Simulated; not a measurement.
**Does NaMgF3 in Pm-3m form from MgF2 and NaF?**

Plane-wave DFT with scalar-relativistic PAW potentials, cutoff 420 eV, Γ-centred meshes chosen by cell and gap, Gaussian smearing with energies taken to zero width. Every cell was relaxed (cell and atoms) in a run of its own, within the symmetry of its start. Functional: PBEsol.

The ternary relaxed to Pm-3m, 5 atoms in the computed cell, a = 3.907 Å; sites (symmetry × multiplicity) Na m-3m × 1, Mg m-3m × 1, F 4/mm.m × 3.

Total energies hold large constants for each element; a whole number of eV per atom of each element is taken off below, which cancels in a balanced reaction.

| compound | lowest structure computed | structures tried | V (Å³/atom) | gap on mesh (eV) | E (eV per formula unit, common shift removed) |
| --- | --- | --- | --- | --- | --- |
| NaMgF3 | Pm-3m | 1 | 11.93 | 5.99 | -14.8036 |
| MgF2 | P4_2/mnm | 2 | 10.99 | 6.89 | -9.9461 |
| NaF | Fm-3m | 1 | 12.40 | 6.20 | -4.9224 |

Q: Balance the reaction and work out its energy at 0 K.

A: The balance is MgF2 + NaF → NaMgF3. ΔE = 0.065 eV per formula unit, 13.0 meV/atom, and the volume changes by 3.3 %. This form of the ternary lies above these binaries, so at 0 K it is at best metastable, by at least this much: a few tens of meV per atom are within reach of entropy at synthesis temperatures (k_BT is 86 meV at 1000 K), though mixing entropy favours a disordered solid solution, not this ordered cell. Against the elements it is bound by 3.19 eV/atom, 246 times the size of this reaction energy: the binaries together are bound more strongly still, and stability is decided by the small difference. A lower form of a binary that wasn't tried would raise the value, and a lower form of the ternary would lower it.

Cost: 6 timed runs behind this needed 0.89 to 57 s of wall time each (median 2.3 s), on 1 to 4 threads of Arm Neoverse V1 or Intel Xeon Platinum 8488C (Sapphire Rapids), where recorded. Some hosts were shared, so the times are rough. The program was a development build.
